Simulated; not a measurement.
Input and command of a calculation (plane waves; scalar-relativistic PAW potentials unless the input names others):

```yaml
crystal:
  lattice:
    - [3.0861044315, 0.0, 0.0]
    - [-1.5430522157, 2.6726448364, 0.0]
    - [0.0, 0.0, 5.977231774]
  atoms:
    - { symbol: Zn, position: [0.3333333333, 0.6666666667, 0.0015026883] }
    - { symbol: Zn, position: [0.6666666667, 0.3333333333, 0.5015026883] }
    - { symbol: O, position: [0.3333333333, 0.6666666667, 0.3805973117] }
    - { symbol: O, position: [0.6666666667, 0.3333333333, 0.8805973117] }
basis:
  ecutwfc: 420
kpoints:
  mp_grid: { grid: [1, 1, 1] }
hamiltonian:
  xc: pbe
scf:
  occupations: { method: gaussian, width: 0.05 }
  max_iter: 100
output:
  forces: true
  eigenvalues: true
  stress: true
```

```bash
dft run input.yaml --threads 1 --pin off --max-ram 2560MiB --backend cpu --events-out ev --progress --plain --runs-dir out
```

Abridged log:
```
Basis set: ecut = 420 eV, 967 PW (Γ), exchange–correlation on 48×48×80 points (8 copies of the dense FFT grid, shifted against one another)
Bands: 22, of which v1, the nominal top of the filled ones, is band 18 counted from 1 (17 counted from 0)
Symmetry: 12 space group operations
k-points: 1
SCF iter   1: F=—  HF=-7763.592802 eV  |F-HF|=—  |Δ(HF+E_count)|=         —  Δρ=1.08e-1  dr2=3.49e0  ethr=1.77e-3  ⟨swp⟩=6.0  Hψ=99  notcnv=0
SCF iter   2: F=—  HF=-7763.628725 eV  |F-HF|=—  |Δ(HF+E_count)|=   3.59e-2  Δρ=7.90e-2  dr2=3.18e0  ethr=1.77e-3  ⟨swp⟩=3.0  Hψ=55  notcnv=0  defer=1
SCF iter   3: F=—  HF=-7762.998957 eV  |F-HF|=—  |Δ(HF+E_count)|=   6.30e-1  Δρ=2.89e-2  dr2=3.37e-1  ethr=1.77e-3  ⟨swp⟩=2.0  Hψ=51  notcnv=0
SCF iter   4: F=—  HF=-7763.263177 eV  |F-HF|=—  |Δ(HF+E_count)|=   2.64e-1  Δρ=7.69e-2  dr2=2.54e0  ethr=9.35e-4  ⟨swp⟩=2.0  Hψ=37  notcnv=0  recentre
SCF iter   5: F=—  HF=-7763.039023 eV  |F-HF|=—  |Δ(HF+E_count)|=   2.24e-1  Δρ=5.11e-2  dr2=1.11e0  ethr=9.35e-4  ⟨swp⟩=2.0  Hψ=51  notcnv=0
SCF iter   6: F=—  HF=-7763.048958 eV  |F-HF|=—  |Δ(HF+E_count)|=   9.93e-3  Δρ=5.76e-2  dr2=1.28e0  ethr=9.35e-4  ⟨swp⟩=2.0  Hψ=25  notcnv=0
SCF iter   7: F=—  HF=-7763.010113 eV  |F-HF|=—  |Δ(HF+E_count)|=   3.88e-2  Δρ=3.58e-2  dr2=5.09e-1  ethr=9.35e-4  ⟨swp⟩=2.0  Hψ=31  notcnv=0
SCF iter   8: F=—  HF=-7762.996009 eV  |F-HF|=—  |Δ(HF+E_count)|=   1.41e-2  Δρ=2.09e-3  dr2=1.63e-3  ethr=9.35e-4  ⟨swp⟩=2.0  Hψ=23  notcnv=0
SCF iter   9: F=—  HF=-7762.996588 eV  |F-HF|=—  |Δ(HF+E_count)|=   5.79e-4  Δρ=5.23e-3  dr2=1.07e-2  ethr=4.53e-6  ⟨swp⟩=1.0  Hψ=22  notcnv=0
SCF iter  10: F=—  HF=-7762.996326 eV  |F-HF|=—  |Δ(HF+E_count)|=   2.62e-4  Δρ=8.58e-4  dr2=2.77e-4  ethr=4.53e-6  ⟨swp⟩=1.0  Hψ=22  notcnv=0
SCF iter  11: F=—  HF=-7762.996335 eV  |F-HF|=—  |Δ(HF+E_count)|=   8.48e-6  Δρ=6.39e-4  dr2=1.55e-4  ethr=7.69e-7  ⟨swp⟩=1.0  Hψ=22  notcnv=0
SCF iter  12: F=—  HF=-7762.996331 eV  |F-HF|=—  |Δ(HF+E_count)|=   4.11e-6  Δρ=6.49e-5  dr2=1.12e-6  ethr=4.29e-7  ⟨swp⟩=1.0  Hψ=22  notcnv=0
SCF iter  13: F=—  HF=-7762.996417 eV  |F-HF|=—  |Δ(HF+E_count)|=   8.66e-5  Δρ=1.00e-4  dr2=3.97e-6  ethr=3.12e-9  ⟨swp⟩=2.0  Hψ=41  notcnv=0
SCF iter  14: F=—  HF=-7762.996418 eV  |F-HF|=—  |Δ(HF+E_count)|=   1.80e-7  Δρ=2.08e-5  dr2=1.28e-7  ethr=3.12e-9  ⟨swp⟩=1.0  Hψ=22  notcnv=0
SCF iter  15: F=-7762.996418 eV  HF=-7762.996418 eV  |F-HF|=6.45e-9  |Δ(HF+E_count)|=   1.35e-7  Δρ=7.01e-6  dr2=1.45e-8  ethr=2.78e-10  ⟨swp⟩=4.0  Hψ=76  notcnv=0
SCF 1 converged in 15 iterations: F = -7762.996418 eV  dr2 = 1.45e-8
SCF converged after 15 iterations
Free energy (F): -7762.996418 eV
Harris-Foulkes:  -7762.996418 eV  (|F-HF|=6.45e-9)
Internal energy: -7762.921464 eV  (E = F + TS)
E sigma→0 (E₀):  -7762.958941 eV
Entropy (-TS):   -0.074953 eV (-18.738 meV/atom)
Fermi energy:    7.307704 eV
--- Forces (eV/Å), atoms counted from 1 ---
  atom   1  Zn     0.00000000     0.00000000     3.14151322
  atom   2  Zn     0.00000000     0.00000000     3.14151322
  atom   3  O      0.00000000     0.00000000    -3.14154113
  atom   4  O      0.00000000     0.00000000    -3.14154113
--- Stress (GPa, compression-positive) ---
       37.478927       0.000000       0.000000
        0.000000      37.478927       0.000000
        0.000000       0.000000      34.020790
  P = ⅓ Tr σ = 36.3262 GPa (363.262 kbar)
```

Q: What should be changed?

A: The fault is one k-point for a small cell (kpoints.mp_grid.grid: [12, 12, 6] → [1, 1, 1], the first being the value of the sound run). Setting it back cures it. The run converged all the same, with an energy at zero smearing 2.5 eV/atom above the reference's, pressure 36.33 GPa, largest force 3.142 eV/Å, no gap on the mesh, so convergence alone doesn't show that an input is right. A reference run from the same start on usual settings converged with pressure 5.49 GPa, largest force 0.623 eV/Å, gap on the mesh 0.30 eV.

It took 0.6 s on 1 thread of Intel(R) Xeon(R) Platinum 8488C (Sapphire Rapids), on a shared host, peak memory 0.33 GiB.